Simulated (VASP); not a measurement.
# FeN (F-43m) in VASP: notebook, part 2 of 2

VASP 6.6.1. The steps go on from the part before.

**4. Single point, LDA, collinear spin, ferromagnetic start**

The input, INCAR:

```
SYSTEM = FeN
PREC = Accurate
ENCUT = 520
EDIFF = 1E-6
ISMEAR = 0
SIGMA = 0.1
LREAL = .FALSE.
LASPH = .TRUE.
NELM = 120
ALGO = Normal
ISIF = 2
LWAVE = .FALSE.
LCHARG = .FALSE.
ISPIN = 2
MAGMOM = 3 0
LORBIT = 11
LMAXMIX = 4
```

The input, KPOINTS:

```
Automatic mesh
0
G
  11 11 11
  0 0 0
```

The input, POSCAR:

```
FeN
1.0
    0.0000000000      2.1535000000      2.1535000000
    2.1535000000      0.0000000000      2.1535000000
    2.1535000000      2.1535000000      0.0000000000
Fe N
1 1
Cartesian
    0.0000000000      0.0000000000      0.0000000000
    3.2302500000      3.2302500000      3.2302500000
```

Potentials or basis: VASP PAW LDA potentials, release 64 (Fe, N).

Run with:

```
$ cat potpaw_LDA.64/Fe/POTCAR potpaw_LDA.64/N/POTCAR > POTCAR
$ mpirun -np 1 vasp_std > vasp.out
```

OUTCAR:

```text
SYSTEM = FeN
   PREC = Accurate
   ENCUT = 520
   EDIFF = 1E-6
   ISMEAR = 0
   LREAL = .FALSE.
   LASPH = .TRUE.
   NELM = 120
   ISIF = 2
   ISPIN = 2
   LORBIT = 11

 ion  position               nearest neighbor table
   1  0.000  0.000  0.000-   2 1.86   2 1.86   2 1.86   2 1.86
   2  0.750  0.750  0.750-   1 1.86   1 1.86   1 1.86   1 1.86

  LATTYP: Found a face centered cubic cell.
 ALAT       =     4.3070000000

  Lattice vectors:

 A1 = (   0.0000000000,   2.1535000000,   2.1535000000)
 A2 = (   2.1535000000,   0.0000000000,   2.1535000000)
 A3 = (   2.1535000000,   2.1535000000,   0.0000000000)

Analysis of symmetry for initial positions (statically):
=====================================================================
 Subroutine PRICEL returns:
 Original cell was already a primitive cell.

 Routine SETGRP: Setting up the symmetry group for a
 face centered cubic supercell.

 Subroutine GETGRP returns: Found 24 space group operations
 (whereof 24 operations were pure point group operations)
 out of a pool of 48 trial point group operations.

The static configuration has the point symmetry T_d .

Analysis of symmetry for dynamics (positions and initial velocities):
=====================================================================
 Subroutine PRICEL returns:
 Original cell was already a primitive cell.

 Routine SETGRP: Setting up the symmetry group for a
 face centered cubic supercell.

 Subroutine GETGRP returns: Found 24 space group operations
 (whereof 24 operations were pure point group operations)
 out of a pool of 48 trial point group operations.

The dynamic configuration has the point symmetry T_d .

Analysis of structural, dynamic, and magnetic symmetry:
=====================================================================
 Subroutine PRICEL returns:
 Original cell was already a primitive cell.

 Routine SETGRP: Setting up the symmetry group for a
 face centered cubic supercell.

 Subroutine GETGRP returns: Found 24 space group operations
 (whereof 24 operations were pure point group operations)
[... 779 lines left out ...]
      5       4.0734      1.00000
      6       4.3324      1.00000
      7       4.8081      1.00000
      8       6.8302      0.00000
      9       7.2863      0.00000
     10      14.2984      0.00000
     11      15.3540      0.00000
     12      19.5793      0.00000

 [... further k-points ...]

 spin component 2

 k-point     1 :       0.0000    0.0000    0.0000
  band No.  band energies     occupation
      1     -11.2856      1.00000
      2      -0.2219      1.00000
      3      -0.2219      1.00000
      4      -0.2219      1.00000
      5       4.1536      1.00000
      6       4.1536      1.00000
      7       8.8918      0.00000
      8       8.8918      0.00000
      9       8.8918      0.00000
     10       8.9392      0.00000
     11      20.8305      0.00000
     12      20.8305      0.00000
[... 573 lines left out ...]
      1      -9.6795      1.00000
      2      -1.1437      1.00000
      3       0.0656      1.00000
      4       0.4455      1.00000
      5       4.0737      1.00000
      6       4.3327      1.00000
      7       4.8083      1.00000
      8       6.8304      0.00000
      9       7.2865      0.00000
     10      14.2983      0.00000
     11      15.3540      0.00000
     12      19.5792      0.00000

 [... further k-points ...]

------------------------ aborting loop because EDIFF is reached ----------------------------------------

  FORCE on cell =-STRESS in cart. coord.  units (eV):
  Direction    XX          YY          ZZ          XY          YZ          ZX
  --------------------------------------------------------------------------------------
  -------------------------------------------------------------------------------------
  Total       -3.4160262     -3.4160262     -3.4160262      0.0000000      0.0000000      0.0000000
  in kB     -274.0104643   -274.0104643   -274.0104643      0.0000000      0.0000000      0.0000000
  external PRESSURE =    -274.0104643 kB  Pullay stress =       0.0000000 kB

 VOLUME and BASIS-vectors are now :
 -----------------------------------------------------------------------------
  energy-cutoff  :      520.00
  volume of cell :       19.97
      direct lattice vectors                 reciprocal lattice vectors
     0.000000000  2.153500000  2.153500000    -0.232180172  0.232180172  0.232180172
     2.153500000  0.000000000  2.153500000     0.232180172 -0.232180172  0.232180172
     2.153500000  2.153500000  0.000000000     0.232180172  0.232180172 -0.232180172

 POSITION                                       TOTAL-FORCE (eV/Angst)
 -----------------------------------------------------------------------------------
      0.00000      0.00000      0.00000        -0.000000     -0.000000     -0.000000
      3.23025      3.23025      3.23025         0.000000      0.000000      0.000000
 -----------------------------------------------------------------------------------
    total drift:                               -0.000000     -0.000000     -0.000000

  FREE ENERGIE OF THE ION-ELECTRON SYSTEM (eV)
  ---------------------------------------------------
  free  energy   TOTEN  =       -18.9015842693 eV

  energy  without entropy=      -18.8952247476  energy(sigma->0) =      -18.89840451

 total charge

# of ion       s       p       d       tot
------------------------------------------
    1        0.482   0.626   6.473   7.580
    2        1.251   2.379   0.000   3.630
--------------------------------------------------
tot          1.733   3.005   6.473  11.211

 magnetization (x)

# of ion       s       p       d       tot
------------------------------------------
    1        0.000   0.000   0.000   0.000
    2       -0.000  -0.000   0.000  -0.000
--------------------------------------------------
tot          0.000  -0.000   0.000   0.000
```

OSZICAR:

```text
N       E                     dE             d eps       ncg     rms          rms(c)
DAV:   1     0.631588421897E+02    0.63159E+02   -0.68073E+03  2832   0.132E+03
DAV:   2    -0.171520770867E+02   -0.80311E+02   -0.71980E+02  2728   0.242E+02
DAV:   3    -0.227722191858E+02   -0.56201E+01   -0.54092E+01  3248   0.745E+01
DAV:   4    -0.228523620342E+02   -0.80143E-01   -0.79960E-01  2976   0.897E+00
DAV:   5    -0.228533218701E+02   -0.95984E-03   -0.95979E-03  3264   0.107E+00    0.236E+01
DAV:   6    -0.243174583249E+02   -0.14641E+01   -0.65810E+01  3088   0.134E+02    0.260E+01
DAV:   7    -0.189980670077E+02    0.53194E+01   -0.45346E+01  3164   0.110E+02    0.737E+00
DAV:   8    -0.189187067909E+02    0.79360E-01   -0.16727E+00  3560   0.166E+01    0.247E+00
DAV:   9    -0.189061771156E+02    0.12530E-01   -0.98838E-02  4044   0.380E+00    0.116E+00
DAV:  10    -0.189025144881E+02    0.36626E-02   -0.64382E-03  3376   0.125E+00    0.407E-01
DAV:  11    -0.189016232278E+02    0.89126E-03   -0.10659E-03  3000   0.333E-01    0.127E-01
DAV:  12    -0.189015816659E+02    0.41562E-04   -0.33391E-04  3764   0.260E-01    0.533E-02
DAV:  13    -0.189015851530E+02   -0.34871E-05   -0.15153E-05  3060   0.419E-02    0.269E-02
DAV:  14    -0.189015833872E+02    0.17658E-05   -0.39054E-06  2232   0.299E-02    0.179E-02
DAV:  15    -0.189015842693E+02   -0.88215E-06   -0.24766E-06  1516   0.252E-02
   1 F= -.18901584E+02 E0= -.18898405E+02  d E =-.635952E-02  mag=     0.0001
```

stdout:

```text
POSCAR found type information on POSCAR FeN
 POSCAR found :  2 types and       2 ions
 scaLAPACK will be used
 LDA part: xc-table for (Slater(with rela. corr.)+CA(PZ))
 , standard interpolation
 POSCAR, INCAR and KPOINTS ok, starting setup
 FFT: planning ... GRIDC
 FFT: planning ... GRID_SOFT
 FFT: planning ... GRID
 WAVECAR not read
 entering main loop
```

Wall time 13 s (1 thread of Intel Xeon 6975P-C (Granite Rapids), shared host); peak memory 0.14 GiB.

Results:

```
Free energy                                           : -18.9016 eV
Pressure                                              : -27.4 GPa
Band gap on the k mesh                                : none (metal or under the smearing width)
Net moment                                            : 0.00 μB per cell
Valence electrons inside the program's atomic spheres : Fe 7.58; N 3.63
```

Levels at points of the mesh, in eV from the Fermi level:
Spin up:
```tsv
k point	band 4	band 5	band 6	band 7	band 8	band 9
(0.00, 0.00, 0.00)	-5.43	-1.05	-1.05	3.69	3.69	3.69
```
Spin down:
| k point | band 2 | band 3 | band 4 | band 5 | band 6 | band 7 | band 8 | band 9 | band 10 | band 11 |
| --- | --- | --- | --- | --- | --- | --- | --- | --- | --- | --- |
| (0.00, 0.00, 0.00) | -5.43 | -5.43 | -5.43 | -1.05 | -1.05 | 3.69 | 3.69 | 3.69 | 3.73 | 15.62 |

Caveat: the starting moments collapsed, and a magnetic state may lie lower; so large a pressure means that the cell lies far from this level's equilibrium, or that cutoff or potentials fall short. With open d or f shells a metallic result of LDA can be an artefact of self-interaction; +U or a hybrid may open a gap.

**5. Single point, LDA, collinear spin, ferromagnetic start**

The input, run.py:

```python
from ase.calculators.vasp import Vasp
from ase.dft.bandgap import bandgap
from ase.io import read

atoms = read('FeN.cif')
atoms.set_initial_magnetic_moments([3.0, 0.0])
calc = Vasp(
    directory='calc',
    xc='lda',
    pp='LDA',
    setups='recommended',
    prec='Accurate',
    encut=520,
    ediff=1e-07,
    ismear=0,
    sigma=0.1,
    lreal=False,
    lasph=True,
    nelm=150,
    algo='Normal',
    isif=2,
    lwave=False,
    lcharg=False,
    ispin=2,
    lorbit=11,
    lmaxmix=4,
    kpts=[11, 11, 11],
    gamma=True,
    nbands=18,
)
atoms.calc = calc

print('energy (eV):', atoms.get_potential_energy())
print('free energy (eV):', atoms.get_potential_energy(force_consistent=True))
print('forces (eV/A):')
print(atoms.get_forces())
print('stress (eV/A^3, Voigt):', atoms.get_stress())
print('Fermi level (eV):', calc.get_fermi_level())
print('moment (muB):', atoms.get_magnetic_moment())
print('site moments (muB):', atoms.get_magnetic_moments())
gap, top, bottom = bandgap(calc)
print('band gap (eV):', gap, 'from (spin, k, band)', top, 'to', bottom)
```

The input, FeN.cif:

```cif
data_FeN
_cell_length_a 3.04550891
_cell_length_b 3.04550891
_cell_length_c 3.04550891
_cell_angle_alpha 60.00000000
_cell_angle_beta 60.00000000
_cell_angle_gamma 60.00000000
_space_group_name_H-M_alt 'P1'
_space_group_name_Hall 'P 1'
_space_group_IT_number 1
loop_
_space_group_symop_operation_xyz
'x,y,z'
loop_
_atom_site_label
_atom_site_type_symbol
_atom_site_symmetry_multiplicity
_atom_site_Wyckoff_symbol
_atom_site_fract_x
_atom_site_fract_y
_atom_site_fract_z
_atom_site_occupancy
Fe1 Fe 1 a 0.0000000000 0.0000000000 0.0000000000 1
N1 N 1 a 0.7500000000 0.7500000000 0.7500000000 1
```

Run with:

```
$ python run.py
```

It took 28 s on 1 thread of Intel Xeon 6975P-C (Granite Rapids), shared host; peak memory 0.14 GiB.

Results (log left out):

```
Free energy                                           : -18.9016 eV
Pressure                                              : -27.4 GPa
Band gap on the k mesh                                : none (metal or under the smearing width)
Net moment                                            : 0.00 μB per cell
Valence electrons inside the program's atomic spheres : Fe 7.58; N 3.63
```

Levels at points of the mesh, in eV from the Fermi level:
Spin up:
```tsv
k point	band 4	band 5	band 6	band 7	band 8	band 9
(0.00, 0.00, 0.00)	-5.43	-1.05	-1.05	3.69	3.69	3.69
```
Spin down:
```csv
k point,band 3,band 4,band 5,band 6,band 7,band 8,band 9,band 10
"(0.00, 0.00, 0.00)",-5.43,-5.43,-1.05,-1.05,3.69,3.69,3.69,3.73
```

Caveat: the starting moments collapsed, and a magnetic state may lie lower; so large a pressure means that the cell lies far from this level's equilibrium, or that cutoff or potentials fall short. With open d or f shells a metallic result of LDA can be an artefact of self-interaction; +U or a hybrid may open a gap.
